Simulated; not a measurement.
## K₃GaF₆: zone-centre modes

Computed with DFT PBE, scalar-relativistic, plane waves, PAW. Settings: plane waves to 420 eV, k-mesh 6×6×6 (Γ-centred), Gaussian smearing 0.05 eV. No spin polarisation.

The undisturbed cell (relaxed at this level; it needn't be the usual structure):

```
K Ga F
1.0
     0.00000    4.43310    4.43310
     4.43310    0.00000    4.43310
     4.43310    4.43310    0.00000
K Ga F
3 1 6
Direct
  0.25000 0.25000 0.25000
  0.75000 0.75000 0.75000
  0.00000 0.00000 0.00000
  0.50000 0.50000 0.50000
  0.71689 0.28311 0.28311
  0.28311 0.71689 0.28311
  0.28311 0.71689 0.71689
  0.71689 0.28311 0.71689
  0.28311 0.28311 0.71689
  0.71689 0.71689 0.28311
```

Harmonic modes by finite displacements of 0.02 Å, without the LO–TO term.

(1) At this geometry, is the structure stable against these modes?

(2) List the wavenumbers in cm⁻¹.

Answers

(1) No: 3 modes are unstable, the strongest at 87i cm⁻¹.

(2) 87i, 87i, 87i, 0, 0, 0, 28, 28, 28, 57, 57, 57, 130, 130, 130, 176, 176, 176, 246, 246, 246, 269, 269, 269, 373, 373, 462, 462, 462, 521.

Cost: 1 run of about 2.6 core-minutes, on Arm Neoverse V2 (shared hosts).